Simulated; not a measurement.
**Compressing InPt3**

All numbers below come from DFT PBEsol, scalar-relativistic, plane waves, PAW. Settings: 420 eV cutoff, 10×10×10 k-mesh, Gaussian smearing of 0.10 eV, no spin polarisation.

The relaxed crystal:

```yaml
crystal:
  lattice:
    - [3.99286, 0.00000, 0.00000]
    - [0.00000, 3.99286, 0.00000]
    - [0.00000, 0.00000, 3.99286]
  atoms:
    - { symbol: In, position: [0.00000, 0.00000, 0.00000] }
    - { symbol: Pt, position: [0.50000, 0.50000, 0.00000] }
    - { symbol: Pt, position: [0.00000, 0.50000, 0.50000] }
    - { symbol: Pt, position: [0.50000, 0.00000, 0.50000] }
```

Cell and atoms are relaxed at each pressure within the symmetry of the start, at zero temperature, so transitions that lower the symmetry aren't seen. The k-mesh given is that at zero pressure and may differ at others.

Spin–orbit coupling is left out, which can shift energies with elements as heavy as these.

Problem. Give the structure at 8 GPa.

Solution.
```yaml
crystal:
  lattice:
    - [3.95025, 0.00000, 0.00000]
    - [0.00000, 3.95025, 0.00000]
    - [0.00000, 0.00000, 3.95025]
  atoms:
    - { symbol: In, position: [0.00000, 0.00000, 0.00000] }
    - { symbol: Pt, position: [0.50000, 0.50000, 0.00000] }
    - { symbol: Pt, position: [0.00000, 0.50000, 0.50000] }
    - { symbol: Pt, position: [0.50000, 0.00000, 0.50000] }
```
The structure is cubic, space group Pm-3m (No. 221). Conventional cell: a = 3.950 Å, b = 3.950 Å, c = 3.950 Å, α = 90.00°, β = 90.00°, γ = 90.00°. In (site symmetry m-3m) has 12 Pt at 2.79 Å as nearest neighbours. Pt (site symmetry 4/mmm) is surrounded by 4 In at 2.79 Å and 8 Pt at 2.79 Å.

Cost: 7 of the runs behind this (inputs of 4 atoms) took 7.3 to 42 s of wall time each (median 28 s), on 1 to 4 threads of Arm Neoverse V2. Of these: PBEsol cell relaxation, 7.3 s on 4 threads. Launch command of the longest: `dft run input.yaml --threads 1 --pin off --max-ram 2560MiB --backend cpu --events-out ev --progress --plain --runs-dir out`. The hosts were shared, and the program was a development build.
